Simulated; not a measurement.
## GeSe: atomic charges with SVWN5+D3(BJ)-ATM

Crystal: GeSe.

```
Se Ge
1.0
     0.06579    2.89085    2.81236
     2.77030    0.05786    2.82029
     2.79503    2.92351    0.03313
Se Ge
1 1
Direct
  0.50000 0.50000 0.50000
  0.00000 0.00000 0.00000
```

The cell comes from a database or a generator and needn't be the stable form of this composition.

The cell isn't the ideal one: cell strained at random at fixed volume.

```
Program             : unnamed code
Task                : atomic charges
Functional          : SVWN5
Dispersion          : D3(BJ)-ATM
Potentials or basis : built-in PAW
Cutoff              : 400 eV
Density cutoff      : 1600 eV
k mesh              : 6 × 6 × 6
Occupations         : fermi-dirac, width 0.05 eV
Spin                : no spin polarisation
```

```
Pressure               : -5.6 GPa
Band gap on the k mesh : none (metal or under the smearing width)
Bader charges          : Se -0.64; Ge +0.64 e
```

Stress tensor (GPa, compression positive):
```
-2.55 -0.77 -0.37
-0.77 -8.85 -0.21
-0.37 -0.21 -5.50
```

Levels at points of the mesh, in eV from the Fermi level:
```csv
k point,band 12,band 13,band 14,band 15,band 16,band 17,band 18,band 19
"(0.00, 0.00, 0.00)",-5.64,-2.65,-2.32,-1.97,3.36,4.07,4.61,5.65
"(0.00, 0.00, -0.50)",-9.61,-2.12,-1.99,-0.09,0.14,0.51,0.77,9.21
"(0.00, -0.50, 0.00)",-9.55,-2.24,-2.01,-0.26,0.06,0.50,0.67,9.32
"(0.00, -0.50, -0.50)",-7.58,-6.45,-4.42,-4.05,2.71,5.01,5.80,7.21
"(-0.50, 0.00, 0.00)",-9.53,-2.19,-2.09,-0.22,-0.01,0.44,0.57,9.29
"(-0.50, 0.00, -0.50)",-7.27,-6.35,-4.26,-3.95,2.86,5.40,5.89,6.41
"(-0.50, -0.50, 0.00)",-7.47,-6.42,-4.54,-3.82,2.79,4.88,6.17,6.88
"(-0.50, -0.50, -0.50)",-9.70,-2.01,-1.90,0.05,0.29,0.64,0.89,9.17
```

It took 19 s on 1 thread of AMD EPYC 7B13 (Zen 3), with other jobs on the host, peak memory 0.47 GiB.

Caveat: pairwise dispersion overbinds metals, which lowers pressure and volume; the PAW data sets come from PBE, with cores solved anew for the run's functional, which leaves a small shift of forces and pressure; the dispersion damping was fitted for another functional or another form of the correction; the cutoff lies under the one recommended for these potentials.
